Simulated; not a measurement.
Input for the program (plane-wave DFT, PAW):

```yaml
crystal:
  lattice:
    - [3.971035252, 0.0, 0.0]
    - [0.0, 3.971035252, 0.0]
    - [0.0, 0.0, 3.971035252]
  atoms:
    - { symbol: Hf, position: [0.0, 0.0, 0.0] }
    - { symbol: Rh, position: [0.0, 0.5, 0.5] }
    - { symbol: Rh, position: [0.5, 0.0, 0.5] }
    - { symbol: Rh, position: [0.5, 0.5, 0.0] }
basis:
  ecutwfc: 420
kpoints:
  mp_grid: { grid: [12, 12, 12] }
hamiltonian:
  xc: pbesol
scf:
  occupations: { method: gaussian, width: 0.1 }
output:
  forces: true
  stress: true
  eigenvalues: true
```

Launched with
```bash
dft run input.yaml --threads 1 --pin off --max-ram 2560MiB --backend cpu --events-out ev --progress --plain --runs-dir out
```

All numbers below come from an electronic-structure code, DFT PBEsol, scalar-relativistic, plane waves, PAW.

From the run's log, abridged:

```
Pseudopotentials: kind: paw
Pseudopotential: Hf, paw, valence charge 26, recommended cutoff 420 eV (normal)
Pseudopotential: Rh, paw, valence charge 17, recommended cutoff 420 eV (normal)
Functional definition: PBEsol
Crystal: 4 atoms, lattice volume = 62.620 Å³
Basis set: ecut = 420 eV, 1237 PW (Γ), exchange–correlation on 54×54×54 points (8 copies of the dense FFT grid, shifted against one another)
Bands: 47, of which v1, the nominal top of the filled ones, is band 39 counted from 1 (38 counted from 0)
Symmetry: 48 space group operations
Space group: Pm-3m (ITA 221), of the structure as read, at distance tolerance 4.0e-5 Å
k-points: 84 of 1728
Initial density: superposition of atomic densities (neutral atoms: chi_scale 0, normalization atom), corrected by the library's trained network
Initial wavefunctions: pseudopotential atomic-orbital guess
Functional: x = pbesol(κ = 0.804, μ = 0.12345679), c = pbesol(β = 0.046)
SCF iter   1: F=—  HF=-34617.082125 eV  |F-HF|=—  |Δ(HF+E_count)|=         —  Δρ=1.64e-2  dr2=1.94e-1  ethr=1.77e-3  ⟨swp⟩=5.3  Hψ=11945  notcnv=0
SCF iter   2: F=—  HF=-34617.060468 eV  |F-HF|=—  |Δ(HF+E_count)|=   2.17e-2  Δρ=7.47e-3  dr2=4.60e-2  ethr=2.52e-4  ⟨swp⟩=1.1  Hψ=4630  notcnv=0  defer=8
SCF iter   3: F=—  HF=-34617.053001 eV  |F-HF|=—  |Δ(HF+E_count)|=   7.47e-3  Δρ=1.25e-3  dr2=1.26e-3  ethr=5.98e-5  ⟨swp⟩=2.1  Hψ=4498  notcnv=0  defer=8
SCF iter   4: F=—  HF=-34617.052908 eV  |F-HF|=—  |Δ(HF+E_count)|=   9.24e-5  Δρ=4.90e-4  dr2=2.94e-4  ethr=1.63e-6  ⟨swp⟩=2.5  Hψ=6305  notcnv=0  defer=8
SCF iter   5: F=—  HF=-34617.052691 eV  |F-HF|=—  |Δ(HF+E_count)|=   2.17e-4  Δρ=2.45e-4  dr2=4.02e-5  ethr=3.82e-7  ⟨swp⟩=2.0  Hψ=6382  notcnv=0  defer=8
SCF iter   6: F=—  HF=-34617.052719 eV  |F-HF|=—  |Δ(HF+E_count)|=   2.78e-5  Δρ=5.40e-5  dr2=8.51e-7  ethr=5.22e-8  ⟨swp⟩=2.0  Hψ=6730  notcnv=0  defer=8
SCF iter   7: F=-34617.052719 eV  HF=-34617.052719 eV  |F-HF|=1.84e-8  |Δ(HF+E_count)|=   2.51e-7  Δρ=9.19e-6  dr2=4.71e-8  ethr=1.30e-10  ⟨swp⟩=8.0  Hψ=15861  notcnv=0
SCF 1 converged in 7 iterations: F = -34617.052719 eV  dr2 = 4.71e-8
SCF converged after 7 iterations
Free energy (F): -34617.052719 eV
Harris-Foulkes:  -34617.052719 eV  (|F-HF|=1.84e-8)
Internal energy: -34617.033292 eV  (E = F + TS)
E sigma→0 (E₀):  -34617.043005 eV
Entropy (-TS):   -0.019427 eV (-4.857 meV/atom)
Fermi energy:    21.156821 eV
--- Per-component energies (eV) ---
  E_band       = -207.459062
  E_kinetic    = 2142.111266
  E_local      = -9683.989427  (includes V_loc(G=0)·N_el)
  E_nonlocal   = -167.991996
  E_hartree    = 3999.671325
  E_xc         = -959.296866
  E_vxc        = -1099.449973  (∫ρ·V_xc dr)
  E_paw        = -17379.705010  (= ΣΔE_a)
  E_vpaw       = 602.520562  (= ΣTr[D̂ρ^β])
  E_aug_tail   = 0.002604  (compensation charges beyond the density's cutoff)
  E_ewald      = -12569.914879
  E_core_change = 2.079691  (= ΣΔE_core)
  E_smearing   = -0.019427  (= −TS)
--- Forces (eV/Å), atoms counted from 1 ---
  atom   1  Hf     0.00000000     0.00000000     0.00000000
  atom   2  Rh     0.00000000     0.00000000     0.00000000
  atom   3  Rh     0.00000000     0.00000000     0.00000000
  atom   4  Rh     0.00000000     0.00000000     0.00000000
--- Stress (GPa, compression-positive) ---
      -12.476521       0.000000       0.000000
        0.000000     -12.476521       0.000000
        0.000000       0.000000     -12.476521
  P = ⅓ Tr σ = -12.4765 GPa (-124.765 kbar)
--- Band table (eV; the first three rows and the last of 84) ---
  k-point 0: bands = ["-56.8898", "-56.8249", "-56.8249", "-40.3073", "-24.9349", "-24.9349", "-24.9349", "-24.7520", "-24.7520", "-24.7520", "-24.6058", "-24.6058", "-24.6058", "-8.9734", "-8.9734", "-8.9734", "9.7376", "9.7376", "9.7376", "9.7414", "9.7414", "9.7414", "9.7469", "13.8365", "16.0418", "16.0418", "16.1938", "16.5629", "16.5629", "16.5629", "19.2557", "19.2557", "19.2557", "20.9671", "20.9671", "21.7865", "22.2289", "22.2289", "22.2289", "24.7119", "24.7119", "24.7119", "25.2119", "25.2119", "26.9499", "26.9499", "26.9499"]
  k-point 1: bands = ["-56.8888", "-56.8258", "-56.8249", "-40.3073", "-24.9317", "-24.9317", "-24.9297", "-24.7529", "-24.7529", "-24.7523", "-24.6114", "-24.6081", "-24.6081", "-8.9781", "-8.9742", "-8.9742", "9.7370", "9.7374", "9.7374", "9.7405", "9.7414", "9.7414", "9.7466", "13.9295", "16.0958", "16.1089", "16.2459", "16.5987", "16.6193", "16.6193", "19.2027", "19.2911", "19.2911", "20.9062", "20.9767", "21.7238", "21.9804", "21.9804", "22.2291", "24.1387", "24.6919", "24.6919", "25.1404", "25.4188", "26.9319", "27.1034", "27.1034"]
  k-point 2: bands = ["-56.8860", "-56.8287", "-56.8248", "-40.3073", "-24.9225", "-24.9225", "-24.9144", "-24.7558", "-24.7558", "-24.7532", "-24.6275", "-24.6145", "-24.6145", "-8.9907", "-8.9765", "-8.9765", "9.7354", "9.7369", "9.7369", "9.7381", "9.7414", "9.7414", "9.7457", "14.2024", "16.2397", "16.3037", "16.4022", "16.7042", "16.7872", "16.7872", "19.0506", "19.3904", "19.3904", "20.7314", "20.9996", "21.4015", "21.4015", "21.5401", "22.2297", "23.1457", "24.4858", "24.4858", "24.9469", "25.4318", "26.8848", "27.6097", "27.6097"]
  k-point 83: bands = ["-56.8462", "-56.8462", "-56.8462", "-40.3056", "-25.0090", "-24.9254", "-24.9254", "-24.9254", "-24.6409", "-24.6409", "-24.6409", "-24.6018", "-24.6018", "-9.0020", "-9.0020", "-9.0020", "9.7370", "9.7370", "9.7370", "9.7413", "9.7413", "9.7413", "9.7435", "16.0554", "16.2397", "16.2397", "16.2397", "18.6709", "18.6709", "18.6709", "19.3082", "19.3082", "19.3082", "19.6664", "19.6664", "21.8553", "21.8553", "21.8553", "22.0820", "22.5059", "22.5059", "22.5059", "24.5631", "24.5631", "24.5631", "26.2441", "26.2441"]
```

The calculation finished and met its thresholds.

It took 11 s on 1 thread of Arm Neoverse V2, on a shared host, peak memory 0.45 GiB.

Spin–orbit coupling is left out, which can shift energies with elements as heavy as these.